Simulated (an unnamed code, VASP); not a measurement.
This is a calculation of HgTe for the unnamed code.

input.yaml

```yaml
crystal:
  lattice:
    - [0.0, 3.18, 3.18]
    - [3.18, 0.0, 3.18]
    - [3.18, 3.18, 0.0]
  atoms:
    - { symbol: Hg, position: [0.0, 0.0, 0.0] }
    - { symbol: Te, position: [0.5, 0.5, 0.5] }
hamiltonian:
  xc: pbesol
  pseudopotentials: { kind: paw }
kpoints:
  mp_grid: { grid: [7, 7, 7] }
scf:
  occupations: { method: fermi_dirac, width: 0.05 }
output:
  forces: true
  stress: true
  eigenvalues: true
relax:
  f_tol: 0.01
  max_steps: 40
  cell: { stress_tol: 0.05 }
```

Potentials or basis: unnamed-code PAW.

Launch:

```console
$ dft run input.yaml --threads 2 --pin off --max-ram 5632MiB --backend cpu --events-out ev --progress --plain --runs-dir out
```

Translate it to VASP 6.6.1. Potentials there: VASP PAW PBE potentials, release 64 (Hg, Te).

As run (the cutoff follows the program's own potentials):

File INCAR:

```
SYSTEM = HgTe
PREC = Accurate
ENCUT = 600
EDIFF = 1E-7
ISMEAR = -1
SIGMA = 0.05
LREAL = .FALSE.
LASPH = .TRUE.
NELM = 60
ALGO = Normal
ISIF = 3
LWAVE = .FALSE.
LCHARG = .FALSE.
GGA = PS
IBRION = 2
NSW = 60
EDIFFG = -0.01
```

Contents of KPOINTS:

```
regular mesh
0
G
  7 7 7
  0 0 0
```

File POSCAR:

```
HgTe
1.0
    0.0000000000      3.1800000000      3.1800000000
    3.1800000000      0.0000000000      3.1800000000
    3.1800000000      3.1800000000      0.0000000000
Hg Te
1 1
Direct
    0.0000000000      0.0000000000      0.0000000000
    0.5000000000      0.5000000000      0.5000000000
```

Potentials or basis: VASP PAW PBE potentials, release 64 (Hg, Te).

Run with:

```console
$ cat potpaw_PBE.64/Hg/POTCAR potpaw_PBE.64/Te/POTCAR > POTCAR
$ mpirun -np 1 vasp_std > vasp.out
```

Both were run:

|  | VASP | unnamed code | unnamed code less VASP |
| --- | --- | --- | --- |
| gap on the k mesh at the Fermi level, each at its own relaxed structure (eV) | none | none | - |
| relaxed volume (Å³/atom) | 27.11 | 27.03 | -0.081 |
| relaxed cell length with the largest relative difference (Å) | 4.249 | 4.244 | -0.0042 |
| energy change over the relaxation (meV/atom) | -120 | -126 | -5.2 |

A gap of «none» marks a metal or a gap that the smearing closes. The two sets of potentials don't hold the same shells in valence.

Caveats: the volume moved by over 15 %; the volume moved by -16 % from the deposited cell, more than functionals usually miss; the PAW data sets were made with another functional, which shifts forces and pressure a little (VASP); the plane-wave basis is chosen anew once the cell has moved, so the energies of steps on either side of that aren't comparable (unnamed code); the PAW data sets come from PBE, with cores solved anew for the run's functional, which leaves a small shift of forces and pressure (unnamed code). Spin-orbit coupling is left out, which matters for the levels of Hg, Te.

Time and hardware:

|  | unnamed code | VASP |
| --- | --- | --- |
| wall time | 5 s | not given |
| run on | 2 threads | 1 core |
| processor | Arm Neoverse V1 | AMD EPYC 9R45 (Zen 5) |
| launch command | `dft run input.yaml --threads 2 --pin off --max-ram 5632MiB --backend cpu --events-out ev --progress --plain --runs-dir out` | `mpirun -np 1 vasp_std > vasp.out` |

Each time is that of a single run on a shared host, so it is rough. The unnamed code's time covers its whole relaxation, of 5 steps. The unnamed code was a development build. These times show the scale of the cost.
